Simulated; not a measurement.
# WS2: further runs

One slab, WS2, is run at these levels: RPBE+D4, RPBE+D3(BJ); tasks: relaxation of cell and atoms.

Program: an electronic-structure code. These are calculated values, not measurements. Logs are shortened: lines on timing, memory, paths and dates and some standing lists are left out, and cuts for length are marked.

## (1) Starting point

The cell holds a slab with vacuum, 9 atoms: a = 3.183 Å, b = 3.183 Å, c = 28.532 Å, α = 90.00°, β = 90.00°, γ = 120.00°.

## (2) Relaxation of cell and atoms, RPBE+D4

File input.yaml:

```yaml
crystal:
  lattice:
    - [3.1829541699, 0.0, 0.0]
    - [-1.591477085, 2.7565191702, 0.0]
    - [0.0, 0.0, 28.53221786]
  atoms:
    - { symbol: W, position: [0.6666666667, 0.3333333333, 0.43436168] }
    - { symbol: W, position: [0.6666666667, 0.3333333333, 0.88553378] }
    - { symbol: W, position: [0.0, 0.0, 0.65928643] }
    - { symbol: S, position: [0.6666666667, 0.3333333333, 0.60462521] }
    - { symbol: S, position: [0.0, 0.0, 0.37971025] }
    - { symbol: S, position: [0.0, 0.0, 0.83084828] }
    - { symbol: S, position: [0.6666666667, 0.3333333333, 0.71395221] }
    - { symbol: S, position: [0.0, 0.0, 0.48903042] }
    - { symbol: S, position: [0.0, 0.0, 0.94018573] }
hamiltonian:
  xc: rpbe
  pseudopotentials: { kind: paw }
  dispersion: d4
kpoints:
  mp_grid: { grid: [10, 10, 1] }
scf:
  occupations: { method: fermi_dirac, width: 0.05 }
output:
  forces: true
  stress: true
  eigenvalues: true
relax:
  f_tol: 0.01
  max_steps: 40
  cell: { stress_tol: 0.05 }
```

Potentials or basis: built-in PAW.

The run is started by

```console
dft run input.yaml --threads 4 --pin off --max-ram 11264MiB --backend cpu --events-out ev --progress --plain --runs-dir out
```

Standard output:

```text
Warning: RAYON_NUM_THREADS=4 ignored (pool sized by the plan → 4); use --threads N
Engine: dft, aarch64-unknown-linux-gnu
Pseudopotentials: kind: paw
Pseudopotential: W, paw, valence charge 14, recommended cutoff 420 eV (normal), W.paw
Pseudopotential: S, paw, valence charge 6, recommended cutoff 420 eV (normal), S.paw
Functional definition: RPBE
  parameter kappa = 0.804
  parameter beta = 0.06672455060314922
  exchange = rpbe_x(kappa = kappa, mu = beta*pi^2/3)
  correlation = pbe_c(beta = beta)
Crystal: 9 atoms, lattice volume = 250.338 Å³
Basis set: ecut = 420 eV, 4931 PW (Γ), exchange–correlation on 48×48×384 points (8 copies of the dense FFT grid, shifted against one another)
Bands: 48, of which v1, the nominal top of the filled ones, is band 39 counted from 1 (38 counted from 0)
Symmetry: 6 space group operations
Space group: P3m1 (ITA 156), of the structure as read, at distance tolerance 6.3e-5 Å
k-points: 14 of 100 (time reversal used)
Non-local potential: W, projectors of the file, l = 0: 3, l = 1: 2, l = 2: 2, l = 3: 1
Non-local potential: S, projectors of the file, l = 0: 2, l = 1: 2, l = 2: 2
PAW form: soft (Blöchl's): semilocal exchange-correlation on the pseudo side does not see the compensation charge
PAW frozen core: W, regenerated for the run's functional, and the local potential with it (the file was generated under x = pbe(κ = 0.804, μ = 0.2195149727645171), c = pbe(β = 0.06672455060314922))
PAW frozen core: S, regenerated for the run's functional, and the local potential with it (the file was generated under x = pbe(κ = 0.804, μ = 0.2195149727645171), c = pbe(β = 0.06672455060314922))
PAW one-centre angular grid: W, 590 points (default); XC on 64 Gauss nodes
PAW one-centre angular grid: S, 110 points (default); XC on 64 Gauss nodes
Initial density: superposition of atomic densities (neutral atoms: chi_scale 0, normalization atom), corrected by the library's trained network
Initial wavefunctions: pseudopotential atomic-orbital guess
Functional: x = rpbe, c = pbe(β = 0.06672455060314922)
SCF iter   1: F=—  HF=-36640.106648 eV  |F-HF|=—  |Δ(HF+E_count)|=         —  Δρ=4.64e-3  dr2=8.15e-2  ethr=1.77e-3  ⟨swp⟩=8.0  Hψ=3218  notcnv=0
preconditioner: auto → Resta (q_TF=auto, 2.246 Å⁻¹)  ε∞=5.2  [insulator: Δε(μ)=1.450 eV  Ē_g=8.372 eV  σ=0.050 eV  W_gap=1.00  n_scr=20 (ndim 8)  ℏωp=17.2 eV  f_vac=0.334  D(μ)=0.00/eV (n_scr^D=0)  ε∞_Penn≈5.2  vacuum switching on, ρ_ref=5.1e-3 e/Å³]
SCF iter   2: F=—  HF=-36640.113604 eV  |F-HF|=—  |Δ(HF+E_count)|=   6.96e-3  Δρ=2.50e-3  dr2=9.33e-3  ethr=1.04e-4  ⟨swp⟩=2.4  Hψ=1202  notcnv=0  defer=26
SCF iter   3: F=—  HF=-36640.120429 eV  |F-HF|=—  |Δ(HF+E_count)|=   6.83e-3  Δρ=1.40e-3  dr2=2.70e-3  ethr=1.20e-5  ⟨swp⟩=2.2  Hψ=1002  notcnv=0  defer=26
SCF iter   4: F=—  HF=-36640.123691 eV  |F-HF|=—  |Δ(HF+E_count)|=   3.26e-3  Δρ=6.42e-4  dr2=8.07e-4  ethr=3.46e-6  ⟨swp⟩=2.0  Hψ=986  notcnv=0  defer=26
SCF iter   5: F=—  HF=-36640.124475 eV  |F-HF|=—  |Δ(HF+E_count)|=   7.84e-4  Δρ=1.52e-4  dr2=1.07e-4  ethr=1.03e-6  ⟨swp⟩=2.0  Hψ=982  notcnv=0  defer=26
SCF iter   6: F=—  HF=-36640.124521 eV  |F-HF|=—  |Δ(HF+E_count)|=   4.56e-5  Δρ=2.91e-5  dr2=5.79e-6  ethr=1.37e-7  ⟨swp⟩=2.1  Hψ=1041  notcnv=0  defer=26
SCF iter   7: F=—  HF=-36640.124558 eV  |F-HF|=—  |Δ(HF+E_count)|=   3.74e-5  Δρ=9.19e-6  dr2=3.49e-7  ethr=7.42e-9  ⟨swp⟩=2.7  Hψ=1265  notcnv=0  defer=26
SCF iter   8: F=-36640.124559 eV  HF=-36640.124559 eV  |F-HF|=4.68e-9  |Δ(HF+E_count)|=   6.71e-7  Δρ=3.35e-6  dr2=6.31e-8  ethr=1.28e-10  ⟨swp⟩=12.6  Hψ=3653  notcnv=0
SCF 1 converged in 8 iterations: F = -36640.124559 eV  dr2 = 6.31e-8
relax step   1: F+E_penalty+E_count = -36640.12455903 eV  Δ(F+E_penalty+E_count) = +0.000e0 eV  max|allowed force component| = 2.546e-1 eV/Å  Δτ_max = 0.0000 Å  P = -1.673 GPa  Ω = 250.338 Å³  (8 SCF iters, dr2 threshold 1.00e-7 eV, accepted)
Crystal: 9 atoms, lattice volume = 227.547 Å³
Basis set: ecut = 420 eV, 4449 PW (Γ), exchange–correlation on 48×48×384 points (8 copies of the dense FFT grid, shifted against one another)
Initial density: handed on by an earlier stage of this run
[... 59 lines left out ...]
SCF iter   4: F=—  HF=-36640.334652 eV  |F-HF|=—  |Δ(HF+E_count)|=  5.24e-10  Δρ=1.78e-6  dr2=1.29e-8  ethr=4.42e-11  ⟨swp⟩=3.6  Hψ=1312  notcnv=0
SCF iter   5: F=—  HF=-36640.334652 eV  |F-HF|=—  |Δ(HF+E_count)|=  7.79e-10  Δρ=5.92e-7  dr2=1.09e-9  ethr=1.65e-11  ⟨swp⟩=2.1  Hψ=875  notcnv=0
SCF iter   6: F=—  HF=-36640.334652 eV  |F-HF|=—  |Δ(HF+E_count)|=  1.02e-10  Δρ=1.82e-7  dr2=2.37e-10  ethr=1.40e-12  ⟨swp⟩=2.1  Hψ=1004  notcnv=0
SCF iter   7: F=-36640.334652 eV  HF=-36640.334652 eV  |F-HF|=2.18e-11  |Δ(HF+E_count)|=  4.37e-11  Δρ=5.31e-8  dr2=4.10e-12  ethr=1.00e-12  ⟨swp⟩=7.3  Hψ=2850  notcnv=0
SCF 6 converged in 7 iterations: F = -36640.334652 eV  dr2 = 4.10e-12
relax step   6: F+E_penalty+E_count = -36640.33465217 eV  Δ(F+E_penalty+E_count) = +2.777e-3 eV  max|allowed force component| = 8.991e-4 eV/Å  Δτ_max = 0.0000 Å  P = -0.005 GPa  Ω = 227.131 Å³  stress off target by 8.05e-3 GPa  SCF on the basis re-selected at this cell (its energy is not comparable with the rows above)  (7 SCF iters)
basis re-selected at this cell: Δ(F+E_penalty+E_count) = +2.777e-3 eV, ΔP = -0.003 GPa vs the last step (what re-selecting the basis moved, of the pressure what is left beyond the Pulay correction that the steps carried, after the strain that the cell walked since its last selection, with what the two solves' SCF thresholds leave and, on support functions, any second-order correction that the steps lacked; it is no measure of the basis error at this ecutwfc). The dense FFT grid was sized anew with the basis: this SCF ran on 24×24×180 points, the steps before it on 24×24×192, so part of this shift can come from that change (see relax.cell in the input reference). This SCF's stress stands 8.05e-3 GPa from its target on what of the cell is left free (relax.cell.stress_tol is 5.00e-2 GPa) and its largest allowed force component is 8.99e-4 eV/Å (relax.f_tol is 1.00e-2 eV/Å): within both
SCF converged after 7 iterations
Free energy (F): -36640.334652 eV
Harris-Foulkes:  -36640.334652 eV  (|F-HF|=2.18e-11)
Internal energy: -36640.334651 eV  (E = F + TS)
E sigma→0 (E₀):  -36640.334651 eV
Entropy (-TS):   -0.000001 eV (-0.000 meV/atom)
Fermi energy:    7.330727 eV
--- Per-component energies (eV) ---
  E_band       = -942.136274
  E_kinetic    = 2003.746112
  E_local      = -40806.222164  (includes V_loc(G=0)·N_el)
  E_nonlocal   = 167.200662
  E_hartree    = 19670.654371
  E_xc         = -1390.612655
  E_vxc        = -1247.172720  (∫ρ·V_xc dr)
  E_paw        = -29346.100398  (= ΣΔE_a)
  E_vpaw       = -400.996594  (= ΣTr[D̂ρ^β])
  E_aug_tail   = -0.000188  (compensation charges beyond the density's cutoff)
  E_ewald      = 13069.082298
  E_disp       = -7.810558  (pairwise vdW)
  E_core_change = -0.272132  (= ΣΔE_core)
  E_smearing   = -0.000001  (= −TS)
  E_closure    = -0.000000  (closes the sum)
  Σ components = -36640.334652   (vs F -36640.334652, Δ=0.00e0)
--- Forces (eV/Å), atoms counted from 1 ---
  atom   1  W     -0.00000000    -0.00000000    -0.00053607
  atom   2  W     -0.00000000    -0.00000000     0.00031278
  atom   3  W      0.00000000     0.00000000     0.00022388
  atom   4  S      0.00000000    -0.00000000    -0.00020802
  atom   5  S     -0.00000000     0.00000000    -0.00089909
  atom   6  S      0.00000000     0.00000000     0.00000818
  atom   7  S      0.00000000    -0.00000000     0.00066190
  atom   8  S      0.00000000     0.00000000    -0.00024353
  atom   9  S      0.00000000     0.00000000     0.00067975
  max |Σ_I F_I| component: 2.11e-7 eV/Å
--- Stress (GPa, compression-positive) ---
       -0.003108      -0.000000       0.000000
       -0.000000      -0.003108      -0.000000
        0.000000      -0.000000      -0.008052
  P = ⅓ Tr σ = -0.0048 GPa (-0.048 kbar)
--- Band table (eV; the first three rows and the last of 14) ---
  k-point 0: bands = ["-67.7154", "-67.7121", "-67.7121", "-32.0237", "-32.0196", "-32.0195", "-31.8254", "-31.8254", "-31.8199", "-31.8199", "-31.8198", "-31.8198", "-8.9173", "-8.7603", "-8.6199", "-7.3832", "-7.1012", "-6.8770", "-0.9056", "-0.3939", "0.1527", "3.0507", "3.3947", "3.3947", "3.4225", "3.4225", "3.4263", "3.4263", "3.9113", "4.6307", "4.6307", "4.6830", "4.6830", "4.7082", "4.7082", "4.9161", "5.7181", "6.4662", "6.8439", "9.1219", "9.1219", "9.1414", "9.1414", "9.1943", "9.1943", "9.2284", "9.2284", "9.3151"]
  k-point 1: bands = ["-67.7134", "-67.7101", "-67.7101", "-32.0167", "-32.0127", "-32.0126", "-31.8634", "-31.8578", "-31.8577", "-31.8342", "-31.8286", "-31.8286", "-8.7451", "-8.5887", "-8.4473", "-7.3049", "-7.0332", "-6.8204", "-0.7026", "-0.1976", "0.3536", "2.7982", "2.9497", "2.9862", "2.9961", "3.4992", "3.5577", "3.5901", "3.5985", "3.9621", "4.3604", "4.4168", "4.4452", "4.6868", "4.7857", "5.1925", "5.7125", "6.2671", "6.4893", "8.9253", "8.9629", "8.9892", "9.0416", "9.0651", "9.1265", "9.1462", "9.1635", "9.2596"]
  k-point 2: bands = ["-67.7083", "-67.7050", "-67.7050", "-31.9986", "-31.9946", "-31.9946", "-31.9616", "-31.9559", "-31.9558", "-31.8571", "-31.8515", "-31.8515", "-8.2629", "-8.1108", "-7.9690", "-7.0854", "-6.8451", "-6.6653", "-0.1841", "0.2839", "0.8265", "1.9919", "2.0441", "2.1181", "2.2637", "2.7533", "3.0003", "3.7789", "3.8362", "3.8847", "3.9958", "4.0402", "4.0542", "4.4250", "4.6298", "5.0273", "5.4981", "5.6321", "5.6375", "8.3287", "8.5726", "8.7236", "8.8737", "8.9051", "9.0116", "9.1563", "9.4234", "9.5846"]
  k-point 13: bands = ["-67.6925", "-67.6892", "-67.6892", "-32.1316", "-32.1255", "-32.1255", "-32.0500", "-32.0442", "-32.0442", "-31.9431", "-31.9392", "-31.9392", "-6.2565", "-6.2254", "-6.1682", "-6.1398", "-6.1054", "-6.1019", "0.2504", "0.3420", "0.4469", "0.4553", "0.5247", "0.5370", "1.7582", "1.7810", "1.7868", "2.0310", "2.0481", "2.4086", "2.5552", "2.9183", "2.9824", "3.7474", "3.7733", "4.0511", "5.9352", "6.0502", "6.1518", "8.3879", "8.4194", "8.4368", "8.9361", "9.4546", "9.9950", "10.0030", "10.2287", "10.2537"]
--- Relaxed structure (5 steps of the walk, 5 accepted, 1 SCFs on fresh bases) ---
  F+E_penalty+E_count = -36640.33465217 eV   max|allowed force component| = 8.991e-4 eV/Å   (the final SCF, on the basis selected at the relaxed cell)
  cell:  # Å, volume = 227.1307 Å³
    - [3.136114349647446, 2.8442802526188086e-11, -3.1481899995103176e-17]
    - [-1.5680571748483552, 2.7159546959533802, 2.259429907598452e-17]
    - [-2.822058947018175e-16, 7.09377431809058e-17, 26.666212763966442]
  atoms:
    - { symbol: W, position: [0.6666666666666665, 0.33333333333333337, 0.4381958735585967] }
    - { symbol: W, position: [0.6666666666666666, 0.33333333333333337, 0.8812658145769781] }
    - { symbol: W, position: [-2.333003833592709e-17, -1.4260687516086275e-19, 0.6597163091114064] }
    - { symbol: S, position: [0.6666666666666665, 0.33333333333333337, 0.6004431227379496] }
    - { symbol: S, position: [-2.4641949712130868e-17, 2.9469691692690425e-19, 0.37882190539080907] }
    - { symbol: S, position: [-3.2570465566403974e-17, 2.937535535137879e-18, 0.8219932709820599] }
    - { symbol: S, position: [0.6666666666666665, 0.33333333333333337, 0.7189897669034296] }
    - { symbol: S, position: [-1.5360925448243097e-17, -2.7989778378427463e-18, 0.49746775588875536] }
    - { symbol: S, position: [-2.3305594211763264e-17, -1.5075491654918397e-19, 0.9406401708500166] }
```

Wall time 28 s (4 threads of Arm Neoverse V1, shared host); peak memory 0.67 GiB.

What came out:

| Item | Value |
| --- | --- |
| Free energy | -36640.3347 eV |
| Relaxed volume | 25.24 Å³/atom |
| Relaxed cell | a = 3.136 Å, b = 3.136 Å, c = 26.666 Å, α = 90.00°, β = 90.00°, γ = 120.00° |
| Space group after relaxing (to 0.05 Å) | P-6m2 (No. 187) |
| Energy gained by relaxing | 23.3 meV/atom |
| Ionic steps | 6 |
| Band gap on the k mesh | 1.09 eV, indirect (least direct gap 2.24 eV) |

The path:
| step | energy change (eV) | largest force (eV/Å) | volume (Å³) |
| --- | --- | --- | --- |
| 1 | 0.0000 | 0.2546 | 250.34 |
| 2 | -0.0284 | 0.3895 | 227.55 |
| 3 | -0.2064 | 0.2676 | 226.94 |
| 4 | -0.2128 | 0.0164 | 227.30 |
| 5 | -0.2129 | 0.0007 | 227.13 |
| 6 | -0.2101 | 0.0009 | 227.13 |

Final structure:
```xyz
9
Lattice="3.1361 0.0000 0.0000 -1.5681 2.7160 0.0000 0.0000 0.0000 26.6662" Properties=species:S:1:pos:R:3 pbc="T T T"
W     1.5681    0.9053   11.6850
W     1.5681    0.9053   23.5000
W     0.0000    0.0000   17.5921
S     1.5681    0.9053   16.0115
S     0.0000    0.0000   10.1017
S     0.0000    0.0000   21.9194
S     1.5681    0.9053   19.1727
S     0.0000    0.0000   13.2656
S     0.0000    0.0000   25.0833
```

Levels at points of the mesh, in eV from the valence-band top:
```tsv
k point	band 35	band 36	band 37	band 38	band 39	band 40	band 41	band 42	band 43	band 44
(0.00, 0.00, 0.00)	-2.14	-1.93	-1.13	-0.38	0.00	2.28	2.28	2.30	2.30	2.35
(0.00, -0.50, 0.00)	-1.83	-1.75	-1.72	-1.63	-1.55	2.40	2.43	2.45	2.66	2.83
```

Caveat: the plane-wave basis is chosen anew once the cell has moved, so the energies of steps on either side of that aren't comparable; spin-orbit coupling is left out, which moves the levels of the heavy elements; the PAW data sets come from PBE, with cores solved anew for the run's functional, which leaves a small shift of forces and pressure.

## (3) Relaxation of cell and atoms, RPBE+D3(BJ)

input.yaml: that of step 2 with these lines changed.

```diff
@@ -18,3 +18,3 @@
   pseudopotentials: { kind: paw }
-  dispersion: d4
+  dispersion: d3bj
 kpoints:
```

Potentials or basis: built-in PAW.

The run is started by

```console
dft run input.yaml --threads 4 --pin off --max-ram 11264MiB --backend cpu --events-out ev --progress --plain --runs-dir out
```

Wall time 52 s (4 threads of AMD EPYC 9R45 (Zen 5), shared host); peak memory 0.72 GiB.

It converged, with:

```
Free energy                            : -36652.6504 eV
Relaxed volume                         : 15.40 Å³/atom
Relaxed cell                           : a = 3.007 Å, b = 3.007 Å, c = 17.695 Å, α = 90.00°, β = 90.00°, γ = 120.00°
Space group after relaxing (to 0.05 Å) : P-6m2 (No. 187)
Energy gained by relaxing              : 180.5 meV/atom
Ionic steps                            : 31
Band gap on the k mesh                 : 0.54 eV, indirect (least direct gap 2.15 eV)
```

Step by step:
```
step  energy change (eV)  largest force (eV/Å)  volume (Å³)
   1              0.0000                0.4364       250.34
   2             -0.9559                0.1697       225.19
   3             -1.1893                0.2695       213.35
   4             -1.3495                0.0978       204.39
   5             -1.3527                0.1903       203.25
   6             -1.3554                0.0029       202.99
   7             -1.3555                0.0027       202.85
   8             -1.3566                0.0331       199.92
   9             -1.3587                0.0523       195.15
  10             -1.3616                0.0603       190.42
  11             -1.3647                0.0441       186.05
  12             -1.3681                0.0586       182.08
  13             -1.3693                0.1952       177.62
  14             -1.3778                0.0693       174.36
  15             -1.3838                0.0651       170.61
  16             -1.3918                0.0506       166.93
  17             -1.4014                0.0585       164.04
  18             -1.4140                0.0703       160.45
  19             -1.4293                0.0987       157.26
  20             -1.4484                0.1375       154.21
  21             -1.4714                0.1520       151.21
  22             -1.4980                0.2242       148.58
  23             -1.5153                0.0679       147.41
  24             -1.5323                0.0813       145.98
  25             -1.5595                0.1055       143.93
  26             -1.5965                0.1286       141.27
  27             -1.6264                0.0602       139.26
  28             -1.6321                0.0138       138.44
  29             -1.6322                0.0075       138.60
  30             -1.6322                0.0002       138.61
  31             -1.6248                0.0010       138.61
```

Final structure:
```
W S
1.0
     3.00745    0.00000    0.00000
    -1.50372    2.60452    0.00000
     0.00000    0.00000   17.69521
W S
3 6
Direct
  0.66667 0.33333 0.34256
  0.66667 0.33333 0.97690
  0.00000 0.00000 0.65973
  0.66667 0.33333 0.56930
  0.00000 0.00000 0.25211
  0.00000 0.00000 0.88639
  0.66667 0.33333 0.75015
  0.00000 0.00000 0.43306
  0.00000 0.00000 0.06735
```

Levels at points of the mesh, in eV from the valence-band top:
```csv
k point,band 35,band 36,band 37,band 38,band 39,band 40,band 41,band 42,band 43,band 44
"(0.00, 0.00, 0.00)",-1.98,-1.98,-1.64,-0.29,0.00,2.23,2.23,2.39,2.39,2.52
"(0.00, -0.50, 0.00)",-2.05,-1.90,-1.72,-1.70,-1.51,2.36,2.88,2.92,2.96,3.06
```

Caveat: the volume moved by over 15 %; the plane-wave basis is chosen anew once the cell has moved, so the energies of steps on either side of that aren't comparable; spin-orbit coupling is left out, which moves the levels of the heavy elements; the PAW data sets come from PBE, with cores solved anew for the run's functional, which leaves a small shift of forces and pressure.
